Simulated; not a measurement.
What moves the field gradients of Na2CdCl4?

Cell of run 1: a computed structure from the Materials Project (it need not be an observed phase), atoms as given.

Space group Pbam (No. 55); a = 7.0048, b = 11.9426, c = 3.9302 Å.

| site | Wyckoff | site symmetry | x | y | z |
| --- | --- | --- | --- | --- | --- |
| Na | 4h | ..m | 0.0880 | 0.6835 | 0.5000 |
| Cd | 2a | ..2/m | 0.5000 | 0.5000 | 0.0000 |
| Cl7 | 4h | ..m | 0.7480 | 0.5438 | 0.5000 |
| Cl9 | 4g | ..m | 0.1259 | 0.2044 | 0.0000 |

One atom of each set is listed.

All runs are DFT with the program (plane waves and PAW, scalar-relativistic unless spin–orbit coupling is named, Γ-centred meshes, Fermi–Dirac smearing where given) in this cell.

Run 1: PBE, atoms as given; 420 eV, 4×3×7 k-points, smearing 0.02 eV.
Run 2: r2SCAN, atoms as given; 500 eV, 4×3×7 k-points, smearing 0.02 eV.
Run 3: PBE with spin–orbit coupling, atoms as given; 420 eV, 4×3×7 k-points, smearing 0.02 eV.

| run | Na V_zz (η) | Cd V_zz (η) | Cl7 V_zz (η) | Cl9 V_zz (η) |
| --- | --- | --- | --- | --- |
| 1 | 0.41 (0.81) | -3.70 (0.62) | -6.14 (0.25) | 5.67 (0.03) |
| 2 | ? | ? | ? | ? |
| 3 | 0.41 (0.81) | -3.68 (0.62) | -6.15 (0.25) | 5.68 (0.03) |

V_zz in 10²¹ V/m².

(1) Estimate the row of run 2.

Answers

(1) Na: 0.45 (0.72); Cd: -3.99 (0.58); Cl7: -5.57 (0.28); Cl9: 5.09 (0.04). It lies nearest to run 1, from whose tensors on these sites it differs by 0.58 at most (largest principal value of the difference, on Cl9). Taken one at a time, the functional (r2SCAN with its higher cutoff) moves the tensors on these sites by up to 0.58 (largest principal value of the change, on Cl9), spin–orbit coupling by 0.02 (Cd).

Time and hardware: 3 timed runs behind this (inputs of 14 atoms) took 52 s to 8.5 min of wall time each, on one thread of Arm Neoverse V1. Launch command: `dft run input.yaml --threads 1 --pin off --max-ram 2560MiB --backend cpu --events-out ev --progress --plain --runs-dir out`. The hosts were shared with other jobs. The program was a development build.
